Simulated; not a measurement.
The system is MgNi3C.

```
Ni Mg C
1.0
     3.80890    0.00000    0.00000
     0.00000    3.80890    0.00000
     0.00000    0.00000    3.80890
Ni Mg C
3 1 1
Direct
  0.50000 0.50000 0.00000
  0.50000 0.00000 0.50000
  0.00000 0.50000 0.50000
  0.00000 0.00000 0.00000
  0.50000 0.50000 0.50000
```

Base run:

```yaml
Program: an electronic-structure code
Functional: r2SCAN
Potentials_or_basis: built-in PAW
Cutoff: 500 eV
Density_cutoff: 2000 eV
k_mesh: 7 × 7 × 7
Occupations: fermi-dirac, width 0.05 eV
Spin: collinear spin, ferromagnetic start
Starting_moments: "[1.0, 1.0, 1.0, 0.0, 0.0] μB"
```

Its results: band gap on the k mesh none (metal or under the smearing width); pressure -3.7 GPa; net moment 0.32 μB per cell.

The run is repeated on the same cell with these changes: functional from r2SCAN to PBEsol; cutoff from 500 eV to 420 eV; density cutoff from 2000 eV to 1680 eV; occupations from fermi-dirac, width 0.05 eV to gaussian, width 0.02 eV. What comes out?

Band gap on the k mesh none (metal or under the smearing width); pressure -5.3 GPa; net moment 0.00 μB per cell.

Caveats: the PAW data sets come from PBE, with cores solved anew for the run's functional, which leaves a small shift of forces and pressure; the magnetic or orbital state may not be the lowest (some runs).

Not every run made on this cell is shown here.

Wall times with 5 atoms in the input: PBEsol single point, 7.4 s on 2 threads of Arm Neoverse V1; r2SCAN band structure, 16 s on 2 threads of Intel Xeon 6975P-C (Granite Rapids). Launch command: `dft run input.yaml --threads 2 --pin off --max-ram 5632MiB --backend cpu --events-out ev --progress --plain --runs-dir out`. Each time covers all that its run computed. The hosts were shared with other jobs. The program was a development build.
